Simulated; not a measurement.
ZrRu under strains and displacements

The calculation used an electronic-structure code, DFT PBEsol, scalar-relativistic, plane waves, PAW.

Settings: cutoff 420 eV, Γ-centred mesh 14×14×14 on the computed 2-atom cell, Gaussian smearing of 0.10 eV; no spin polarisation.

Reference cell:

```yaml
crystal:
  lattice:
    - [3.25000, 0.00000, 0.00000]
    - [0.00000, 3.25000, 0.00000]
    - [0.00000, 0.00000, 3.25000]
  atoms:
    - { symbol: Zr, position: [0.50000, 0.50000, 0.50000] }
    - { symbol: Ru, position: [0.00000, 0.00000, 0.00000] }
```

Each variant moves atoms of this cell by the vectors given, if any (Å), and then applies a symmetric strain (tensor components, Cartesian axes). The reference cell isn't relaxed at this level. Energies are per atom at zero smearing, counted from the lowest variant. Pressure is positive in compression.

1. strain (xx yy zz yz xz xy, %) -1.44 -1.44 -1.44 0.00 0.00 0.00
2. strain (xx yy zz yz xz xy, %) 4.75 4.75 4.75 0.00 0.00 0.00
3. strain (xx yy zz yz xz xy, %) 2.87 2.87 2.87 0.00 0.00 0.00
4. strain (xx yy zz yz xz xy, %) 1.25 1.25 1.25 0.00 0.00 0.00

```tsv
result	ΔE (meV/atom)	P (GPa)
A	92.5	-16.29
B	219.8	-22.32
C	0.0	5.58
D	21.9	-9.58
```

(1) Which variant gave which result?

## Answers

(1) A is 3, B is 2, C is 1, D is 4. The pressure falls as the cell grows: from the smallest volume to the largest the variants are 1, 4, 3, 2.

Timing: 4 timed runs behind this (PBEsol single point; inputs of 2 atoms) needed 2.6 to 3.6 s of wall time each, on one thread (processor not recorded). The program was a development build.
